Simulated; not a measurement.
Space group Pm-3m (No. 221). a = 3.174 Å, b = 3.174 Å, c = 3.174 Å, α = 90.00°, β = 90.00°, γ = 90.00°
| atom | site | symmetry | x | y | z |
| --- | --- | --- | --- | --- | --- |
| Ta | 1b | m-3m | 0.5000 | 0.5000 | 0.5000 |
| Ru | 1a | m-3m | 0.0000 | 0.0000 | 0.0000 |

Equation of state of this TaRu structure (not necessarily the ground state), with shape and atoms relaxed at each volume where symmetry leaves them free. It has no gap at any of these volumes. Level of theory: DFT PBE, scalar-relativistic, plane waves, PAW.

Plane waves to 420 eV, a k mesh through Γ of 14×14×14 on the computed 2-atom cell and Gaussian smearing (0.10 eV); no spin polarisation.

```csv
V (Å³/atom),E − E(largest V) (meV/atom),P (GPa)
14.065,117.97,41.96
14.544,12.90,28.83
15.024,-56.06,17.68
15.503,-94.27,8.15
15.983,-106.09,0.00
16.462,-95.28,-6.95
16.942,-65.18,-12.87
17.581,0.00,-19.41
```

Question: Fit a third-order Birch–Murnaghan equation to E(V).

Answer: V0 = 15.98 Å³/atom, B0 = 250 GPa, B0' = 4.2.

Spin-orbit coupling is left out, which matters for the bands of heavy elements.

Wall-clock times with 2 atoms in the input, where recorded: PBE single point (4 runs), 3.5 to 3.8 s each on one thread of Arm Neoverse V1; PBE cell relaxation, 11 s on one thread of Intel Xeon 6975P-C (Granite Rapids). Each time covers all that its run computed. The hosts were shared, and the program was a development build.
